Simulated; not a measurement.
This input for Li3Sb was spoiled on purpose:

```yaml
crystal:
  lattice:
    - [0.0, 3.2750490277, 3.2750490277]
    - [3.2750490277, 0.0, 3.2750490277]
    - [3.2750490277, 3.2750490277, 0.0]
  atoms:
    - { symbol: Li, position: [0.5, 0.5, 0.5] }
    - { symbol: Li, position: [0.25, 0.25, 0.25] }
    - { symbol: Li, position: [0.75, 0.75, 0.75] }
    - { symbol: Sb, position: [0.0, 0.0, 0.0] }
basis:
  ecutwfc: 420
  ecutrho_ratio: 4
kpoints:
  mp_grid: { grid: [10, 10, 10], kspacing: 0.3 }
hamiltonian:
  xc: pbe
scf:
  occupations: { method: gaussian, width: 0.05 }
  max_iter: 80
output:
  forces: true
  stress: true
```

Launched as:
```sh
dft run input.yaml --threads 4 --pin off --max-ram 7168MiB --backend cpu --events-out ev --progress --plain --runs-dir out
```

Question: What is wrong with it?

Answer: Both a mesh and a spacing. Against the sound input: kpoints.mp_grid.kspacing: 0.3 (the cap on iterations is only a precaution).

What the program printed:

```
Error: invalid value for `kpoints.mp_grid.kspacing`: mutually exclusive with `grid` — set one or the other
```

The input was refused before any iteration. Run time: 0.05 s on 4 threads of Arm Neoverse V2, with other jobs on the host, peak memory 0.072 GiB. The run before the change (PBE, 420 eV, 10×10×10 mesh) gave:

```tsv
run	P (GPa)	gap on the mesh (eV)	cell moment (μB)	largest force component (eV/Å)
sound	0.0	0.72	–	0.000
```

The chain of runs began from a cell as deposited in COD, expanded in volume.

Of that run: Semilocal functionals underestimate band gaps, commonly by a third or more.
